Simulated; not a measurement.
BaAu₂ under pressure: fit and missing row

BaAu₂, P6/mmm, a = 4.784 Å, c = 4.109 Å. The structure is a COD entry; whether it is the stable form wasn't checked. The program: PBEsol, PAW, 420 eV, Γ-centred 12×12×10 mesh on 3 atoms, Gaussian smearing 0.10 eV; no spin polarisation. Cell and atoms are relaxed at each pressure, and no other structure is tried, so the rows at high pressure may lie past a change of phase.

| V (Å³/atom) | P (GPa) |
| --- | --- |
| 16.902 | 59.99 |
| ? | 30.04 |
| 21.447 | 15.01 |
| 23.455 | 8.03 |
| 25.504 | 3.00 |
| 27.144 | -0.01 |
| 29.243 | -3.02 |

**Question.** Take V0 = 27.144 Å³/atom, count pressures from its P0 = -0.01 GPa, fit the third-order Birch–Murnaghan form to the other rows, and predict the missing volume.

**Answer.** With the Eulerian strain f = ½[(V0/V)^(2/3) − 1] and y = (P − P0)/[3f(1 + 2f)^(5/2)], the form is the line y = B0 + 1.5 B0 (B0′ − 4) f. Rows (f, y): 0.18569, 48.9; 0.08503, 39.8; 0.05114, 41.1; 0.02121, 42.6; -0.02422, 46.9. Means f = 0.06377, y = 43.860; Σ(Δf)² = 0.02503, ΣΔfΔy = 0.3492; the slope is their ratio. y = 42.97 + 13.95 f GPa, so B0 = 43.0 GPa and B0′ = 4 + 2 × (13.95)/(3 × 42.97) = 4.22. P = 30.04 GPa is met at f = 0.12709 (y = 44.74), so V = V0 (1 + 2f)^(−3/2) = 19.326 Å³/atom. The run gave 19.060 Å³/atom, so the fit is 0.266 Å³/atom too high, within twice the rms miss on the fitted rows (0.243 Å³/atom). With a term in f² added B0′ becomes 2.43, so this figure hangs on the form.

The mesh isn't the same in all rows (12×12×10, 12×12×12, 12×12×14). Spin–orbit coupling is left out, which can shift energies with elements as heavy as these.

Cost: 7 of the runs behind this (inputs of 3 atoms) needed 65 to 90 s of wall time each (median 79 s), on one thread of Arm Neoverse V2. Of these: PBEsol cell relaxation, 65 s. Launch command: `dft run input.yaml --threads 1 --pin off --max-ram 2560MiB --backend cpu --events-out ev --progress --plain --runs-dir out`. The hosts were shared, so the times are rough. The program was a development build.
